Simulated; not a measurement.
# GaN: the cost of one run

Method: DFT PBE, scalar-relativistic, plane waves, PAW.

9 further runs of the same task are left out: 9 set aside as unsound or not needed.

## Step 1: The starting structure

It takes space group F-43m (No. 216, cubic). The conventional cell has a = 4.548 Å, b = 4.548 Å, c = 4.548 Å, α = 90.00°, β = 90.00°, γ = 90.00°. Around Ga (site symmetry -43m) lie 4 N at 1.97 Å. N (site symmetry -43m) has 4 Ga at 1.97 Å as nearest neighbours.

Structure file:

```
CELL_PARAMETERS angstrom
0.00000 2.27415 2.27415
2.27415 0.00000 2.27415
2.27415 2.27415 0.00000
ATOMIC_POSITIONS crystal
Ga 0.00000 0.00000 0.00000
N 0.75000 0.75000 0.75000
```

It goes back to an entry of the Materials Project.

It is the result of an earlier relaxation at this level (volume 11.76 Å³/atom; gap on the mesh: 1.54 eV).

## Step 2: The scan

The energy is mapped over a normal mode and a strain (zone-centre modes of the cell shown).

First coordinate, amplitude of mode 4 (517 cm⁻¹), largest displacement in the unstrained cell: 11 values from −0.135 Å. Second coordinate, normal strain along x: 7 values from −7.00 %.

Nothing else is relaxed (the pattern is fixed in fractional coordinates). Energies count from the relaxed high-symmetry cell. Points are written as (first, second).

The modes come from a phonon run on the reference cell, made beforehand.

The patterns, per unit of each coordinate (Å):

| atom | x1 | y1 | z1 |
| --- | --- | --- | --- |
| Ga1 | -0.201 | 0.000 | 0.000 |
| N2 | 1.000 | 0.000 | 0.000 |

## Step 3: Grid point (−0.135 Å, −7.00 %)

The input, input.yaml:

```yaml
crystal:
  lattice:
    - [0.0, 2.2741461228, 2.2741461228]
    - [2.1149558942, 0.0, 2.2741461228]
    - [2.1149558942, 2.2741461228, 0.0]
  atoms:
    - { symbol: Ga, position: [-0.005962858, 0.005962858, 0.005962858] }
    - { symbol: "N", position: [0.77968147, 0.72031853, 0.72031853] }
basis:
  ecutwfc: 520.0
kpoints:
  mp_grid: { grid: [10, 10, 10] }
hamiltonian:
  xc: pbe
scf:
  occupations: { method: gaussian, width: 0.05 }
output:
  forces: true
  stress: true
  eigenvalues: true
```

Started as:

```console
$ dft run input.yaml --threads 1 --pin off --max-ram 2048MiB --backend cpu --events-out ev --progress --plain --runs-dir out
```

Q: Estimate wall time and peak memory on 1 thread of Arm Neoverse V1, shared host.

About 6.3 s, with a peak of 0.35 GiB.
